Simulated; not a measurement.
TlCl:

```xyz
2
Lattice="3.8340 0.0000 0.0000 0.0000 3.8340 0.0000 0.0000 0.0000 3.8340" Properties=species:S:1:pos:R:3 pbc="T T T"
Tl    0.0000    0.0000    0.0000
Cl    1.9170    1.9170    1.9170
```

| Item | Value |
| --- | --- |
| Program | unnamed code |
| Task | relaxation of cell and atoms |
| Functional | revPBE |
| Potentials or basis | all-electron LAPW, scalar-relativistic |
| Basis error allowed | 0.001 eV/atom |
| k mesh | 7 × 7 × 7 |
| Occupations | fermi-dirac, width 0.05 eV |
| Spin | no spin polarisation |

At the start: volume 28.18 Å³/atom.

**Question.** How do energy, volume and symmetry change on relaxing?

**Answer.** Over 5 steps the energy falls by 31.1 meV/atom and the volume is 32.02 Å³/atom (+13.6 %); space group Pm-3m (No. 221, to 0.05 Å).

The path:
```tsv
step	energy change (eV)	largest force (eV/Å)	volume (Å³)
1	0.0000	0.0000	56.36
2	-0.0496	0.0000	60.37
3	-0.0617	0.0000	63.27
4	-0.0623	0.0000	64.04
5	-0.0623	0.0000	64.04
```

Final structure:
```
CELL_PARAMETERS angstrom
4.00083 0.00000 0.00000
0.00000 4.00083 0.00000
0.00000 0.00000 4.00083
ATOMIC_POSITIONS crystal
Tl 0.00000 0.00000 0.00000
Cl 0.50000 0.50000 0.50000
```

Caveat: the volume moved by +14 % from the deposited cell, more than functionals usually miss.

The revPBE cell relaxation behind this (2 atoms in its input) took 17 s (wall time) on one thread of Arm Neoverse V1, with a peak memory of 0.27 GiB. Command: `dft run input.yaml --threads 1 --pin off --max-ram 3072MiB --backend cpu --events-out ev --progress --plain --runs-dir out`. The host was shared, so the time is rough. The program was a development build.
